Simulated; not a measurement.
## ZrMo2O8, one structure, two calculations

Cell: an entry of the Crystallography Open Database (COD), ions relaxed with PBE at fixed cell.

Space group C2/c (No. 15); a = 11.4330, b = 7.9350, c = 7.4600 Å, β = 122.32°.

| site | Wyckoff | site symmetry | x | y | z |
| --- | --- | --- | --- | --- | --- |
| Zr | 4e | 2 | 0.5000 | 0.4797 | 0.7500 |
| Mo | 8f | 1 | 0.7161 | 0.7795 | 0.7574 |
| O7 | 8f | 1 | 0.6297 | 0.9635 | 0.6634 |
| O11 | 8f | 1 | 0.6533 | 0.6646 | 0.9388 |
| O15 | 8f | 1 | 0.3532 | 0.2958 | 0.7109 |
| O19 | 8f | 1 | 0.5930 | 0.6134 | 0.5798 |

One atom of each set is listed; the run and its k-mesh use a cell of 22 atoms with edges of 6.96, 6.96, 7.46 Å.

First run. Level of theory: DFT, PBE, plane waves and PAW, scalar-relativistic, 420 eV cutoff, Γ-centred 4×4×4 k-points, Fermi–Dirac smearing 0.02 eV.

| site | V_zz (10²¹ V/m²) | η |
| --- | --- | --- |
| Zr | 3.90 | 0.33 |
| Mo | -13.57 | 0.64 |
| O7 | 1.73 | 0.49 |
| O11 | -3.53 | 0.90 |
| O15 | -4.11 | 0.15 |
| O19 | 4.38 | 0.97 |

Second run. The same atoms and settings, except that the functional is r2SCAN and the cutoff is 500 eV.

(1) Given the first result, estimate the second.

## Answers

(1) 

```json
{"site": "Zr", "V_zz": "3.97", "η": "0.30", "change of V_zz": "+0.07"}
{"site": "Mo", "V_zz": "-14.06", "η": "0.72", "change of V_zz": "-0.49"}
{"site": "O7", "V_zz": "1.68", "η": "0.80", "change of V_zz": "-0.05"}
{"site": "O11", "V_zz": "-3.47", "η": "0.96", "change of V_zz": "+0.06"}
{"site": "O15", "V_zz": "-4.21", "η": "0.20", "change of V_zz": "-0.10"}
{"site": "O19", "V_zz": "4.61", "η": "0.91", "change of V_zz": "+0.23"}
```

The largest change of V_zz is on Mo, from -13.57 to -14.06. In per cent, |V_zz| changes by +2 on Zr, +4 on Mo, -3 to +5 on O (all sites that start above 0.5). Where |V_zz| stays above 0.1, η moves most on O7, from 0.49 to 0.80.

Without spin–orbit coupling (the program notes it for Mo and Zr) the gradients can shift by some per cent, and by up to a factor of two, as the program warns.
For the second run: The largest force is 0.6 eV/Å, so the atoms aren't at the calculated equilibrium and relaxing them would move these values.

Of two timed runs behind this (inputs of 22 atoms), the shorter took 4.5 min of wall time and the longer 9.6 min, on one thread of Arm Neoverse N1. Launch command: `dft run input.yaml --threads 1 --pin off --max-ram 3072MiB --backend cpu --events-out ev --progress --plain --runs-dir out`. The hosts were shared with other jobs. The program was a development build.
